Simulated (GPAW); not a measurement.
Input of a GPAW 26.7.0 run:

Contents of run.py:

```python
from ase import Atoms
from ase.dft.bandgap import bandgap
from ase.io import write
from gpaw import GPAW, PW

atoms = Atoms(['Pb', 'Pb', 'O', 'O'],
              cell=[[3.99, 0.0, 0.0],
                    [0.0, 3.99, 0.0],
                    [0.0, 0.0, 5.01]],
              scaled_positions=[[0.5, 0.0, 0.76],
                                [0.0, 0.5, 0.24],
                                [0.5, 0.5, 0.0],
                                [0.0, 0.0, 0.0]],
              pbc=True)

calc = GPAW(mode=PW(800),
            xc='TB09',
            kpts={'size': (6, 6, 4), 'gamma': True},
            occupations={'name': 'fermi-dirac', 'width': 0.05},
            nbands=33,
            convergence={'density': 1e-05, 'energy': 1e-05},
            eigensolver='cg',
            maxiter=150,
            txt='gpaw.txt')
atoms.calc = calc
energy = atoms.get_potential_energy()
calc.write('gs.gpw')
write('result.traj', atoms)
print('Fermi level:', round(calc.get_fermi_level(), 4), 'eV')
print(f'Gap: {bandgap(calc)[0]:.4f} eV, direct: {bandgap(calc, direct=True)[0]:.4f} eV')
```

Potentials or basis: GPAW PAW data sets for LDA (gpaw-data 1.2.1), pw.

Launch:

```console
$ OMP_NUM_THREADS=1 python run.py
```

Question: Predict the band gap on the k mesh.

Answer: 1.63 eV, indirect (least direct gap 3.00 eV).

Caveat: a model potential gives levels but no total energy; spin-orbit coupling is left out, which as a rule narrows the gap of such compounds by several tenths of an eV. A k mesh can miss the band edges.

Run time: the TB-mBJ single point behind this (4 atoms in its input) needed 5.1 min of wall time on one thread of Arm Neoverse V2. The host was shared, so the time is rough.
